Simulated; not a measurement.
IrO2: strain and displacement

```xyz
6
Lattice="4.4990 0.0000 0.0000 0.0000 4.4990 0.0000 0.0000 0.0000 3.1460" Properties=species:S:1:pos:R:3 pbc="T T T"
Ir    0.0000    0.0000    0.0000
Ir    2.2495    2.2495    1.5730
O     1.3992    1.3992    0.0000
O     0.8503    3.6487    1.5730
O     3.0998    3.0998    0.0000
O     3.6487    0.8503    1.5730
```

Atom numbers follow the list: Ir1, Ir2, O3, O4, O5, O6.

The cell comes from COD entry 1538153, which wasn't checked; take it as a given geometry. It is an old determination, and later ones may differ.

No spin–orbit coupling, which matters for the heavy atoms here.

All numbers below come from DFT, PBE, all-electron LAPW, scalar-relativistic.

The runs use a Γ-centred 8×8×11 k mesh, Fermi–Dirac smearing of 0.05 eV, basis error target 0.5 meV/atom, no spin polarisation.

The unchanged cell is at 7.92 GPa.

In a metal, stresses and small energies carry noise from the k mesh.

x, y and z are the Cartesian axes of the cell as listed; fractional coordinates follow a strain, and an engineering shear is twice the off-diagonal strain component.

With equal xy, yz and zx engineering shear strains of -2 %: energy change +8 meV/atom; stress change (xx, yy, zz, yz, xz, xy) 0.35, 0.35, 0.48, 3.69, 3.69, 4.54 GPa, compression positive; change of the force on O3 (0.003, 0.003, -0.500) eV/Å.

Task: With this change (equal xy, yz and zx engineering shear strains of +1 %), what becomes of the energy and stress and forces?

Result: Energy change +2 meV/atom; stress change (xx, yy, zz, yz, xz, xy) 0.09, 0.09, 0.11, -1.77, -1.77, -2.19 GPa, compression positive; change of the force on O3 (-0.014, -0.014, 0.234) eV/Å.

Task: With this change (equal xy, yz and zx engineering shear strains of +3 %), what becomes of the energy and stress and forces?

Result: Energy change +17 meV/atom; stress change (xx, yy, zz, yz, xz, xy) 0.79, 0.79, 0.99, -5.15, -5.15, -6.43 GPa, compression positive; change of the force on O3 (-0.067, -0.067, 0.677) eV/Å.

Task: With this change (equal xy, yz and zx engineering shear strains of -3 %), what becomes of the energy and stress and forces?

Result: Energy change +18 meV/atom; stress change (xx, yy, zz, yz, xz, xy) 0.79, 0.79, 1.10, 5.60, 5.60, 6.91 GPa, compression positive; change of the force on O3 (-0.009, -0.009, -0.768) eV/Å.

Task: With this change (equal xy, yz and zx engineering shear strains of -1 %), what becomes of the energy and stress and forces?

Result: Energy change +2 meV/atom; stress change (xx, yy, zz, yz, xz, xy) 0.09, 0.09, 0.12, 1.82, 1.82, 2.24 GPa, compression positive; change of the force on O3 (0.006, 0.006, -0.244) eV/Å.

With equal xy, yz and zx engineering shear strains of +2 %: energy change +8 meV/atom; stress change (xx, yy, zz, yz, xz, xy) 0.35, 0.35, 0.45, -3.48, -3.48, -4.33 GPa, compression positive; change of the force on O3 (-0.037, -0.037, 0.459) eV/Å.

Time and hardware: 7 timed runs behind this (inputs of 6 atoms) took 2.3 to 6.5 min of wall time each (median 5.5 min), on 2 threads of various Arm Neoverse and Intel Xeon processors. Launch command: `dft run input.yaml --threads 2 --pin off --max-ram 6144MiB --backend cpu --events-out ev --progress --plain --runs-dir out`. The hosts were shared, and the program was a development build.
